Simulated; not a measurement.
TaAs: pressure against volume

TaAs, I4_1md, a = 3.429 Å, c = 11.582 Å. The structure is a Materials Project entry; whether it is the stable form wasn't checked. The program: PBEsol, PAW, 420 eV, Γ-centred 18×18×18 mesh on 4 atoms, Gaussian smearing 0.10 eV; no spin polarisation. Shape and atoms are relaxed at each volume; pressure is positive in compression.

```tsv
V (Å³/atom)	P (GPa)
14.978	?
15.488	21.78
15.999	13.35
16.510	6.15
17.020	0.00
17.531	-5.24
18.041	-9.71
18.722	-14.64
```

Task: Take V0 = 17.020 Å³/atom, fit the third-order Birch–Murnaghan form to the other rows, and predict the missing pressure.

Result: With the Eulerian strain f = ½[(V0/V)^(2/3) − 1] and y = P/[3f(1 + 2f)^(5/2)], the form is the line y = B0 + 1.5 B0 (B0′ − 4) f. Rows (f, y): 0.03245, 191.2; 0.02105, 190.7; 0.01024, 190.3; -0.00976, 188.0; -0.01905, 187.2; -0.03078, 185.8. Means f = 0.0006917, y = 188.87; Σ(Δf)² = 0.003004, ΣΔfΔy = 0.2636; the slope is their ratio. y = 188.8 + 87.76 f GPa, so B0 = 188.8 GPa and B0′ = 4 + 2 × (87.76)/(3 × 188.8) = 4.31. At V = 14.978, f = 0.04447, y = 192.70 and P = 31.81 GPa. The run gave 31.66 GPa, so the fit is 0.15 GPa too high, a small miss on the scale of the series.

Spin–orbit coupling is left out, which can shift energies with elements as heavy as these.

Run times: 7 of the runs behind this (PBEsol fixed-volume relaxation; inputs of 4 atoms) took 2 to 2.9 min of wall time each (median 2.2 min), on one thread of AMD EPYC 9R45 (Zen 5). Launch command: `dft run input.yaml --threads 1 --pin off --max-ram 2560MiB --backend cpu --events-out ev --progress --plain --runs-dir out`. The hosts were shared with other jobs. The program was a development build.
